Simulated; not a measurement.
Runs of the program on CuO. The typed cell holds 4 atoms: a = 2.993 Å, b = 2.993 Å, c = 5.184 Å, α = 73.22°, β = 73.22°, γ = 60.00°. The cell comes from a database or a generator and needn't be the stable form of this composition.

| task | level | potentials or basis | U | cell | k mesh | cutoff (eV) | points for each segment of the path | hubbard projectors | double counting | mesh quality | gap on the mesh (eV) | pressure (GPa) | relaxed volume (Å³/atom) | largest force (eV/Å) |
| --- | --- | --- | --- | --- | --- | --- | --- | --- | --- | --- | --- | --- | --- | --- |
| band structure | PBE+U | built-in PAW | Cu d U = 5.3 eV | as given | 10 × 10 × 6 | 420 | 14 | ortho-atomic (the default) | fll (the default) | not flagged | none | (b) | - | 1.35 |
| relaxation of cell and atoms | BLYP | built-in PAW | - | relaxed | 10 × 10 × 6 | 420 | - | - | - | not flagged | none | 0.0 | 9.98 | - |
| single point | PBE | built-in PAW | - | as given | 4 × 4 × 2 | 420 | - | - | - | coarse | none | 5.4 | - | 1.23 |
| relaxation of cell and atoms | LDA | built-in PAW | - | relaxed | 10 × 10 × 6 | 420 | - | - | - | not flagged | none | 0.0 | 8.77 | - |
| band structure | PBEsol+U | built-in PAW | Cu d U = 4.5 eV | as given | 10 × 10 × 6 | 420 | 14 | ortho-atomic (the default) | fll (the default) | not flagged | none | -1.4 | - | (a) |
| band structure | PBE | built-in PAW | - | as given | 10 × 10 × 6 | 420 | 14 | - | - | not flagged | none | 5.6 | - | 1.20 |

Alike in all rows: no spin polarisation; smearing fermi-dirac 0.05 eV.

Fill in the values left out.

(a) 1.25; (b) 8.4.

Caveats: some runs use coarse meshes; the run has no spin polarisation; forces of over 1 eV/Å show positions far from the minimum, so gaps and moduli don't describe the material at rest (some runs); semilocal functionals often make such compounds metallic where correlation or magnetic order opens a gap, which also shifts bond lengths (some runs); the PAW data sets come from PBE, with cores solved anew for the run's functional, which leaves a small shift of forces and pressure (some runs); U without spin polarisation on a metal has little footing (some runs); the plane-wave basis is chosen anew once the cell has moved, so the energies of steps on either side of that aren't comparable (some runs).

A gap of «none» marks a metal or a gap under the smearing width.

Wall times with 4 atoms in the input: PBE single point, 1 s; PBE band structure, 24 s; PBE+U band structure, 30 s; PBEsol+U band structure, 33 s; LDA cell relaxation, 2.3 min; BLYP cell relaxation, 2.4 min. They ran on 2 threads of Arm Neoverse V2. Launch command: `dft run input.yaml --threads 2 --pin off --max-ram 5632MiB --backend cpu --events-out ev --progress --plain --runs-dir out`. The times give a sense of scale, and aren't a controlled comparison. The hosts were shared, so the times are rough. The program was a development build.
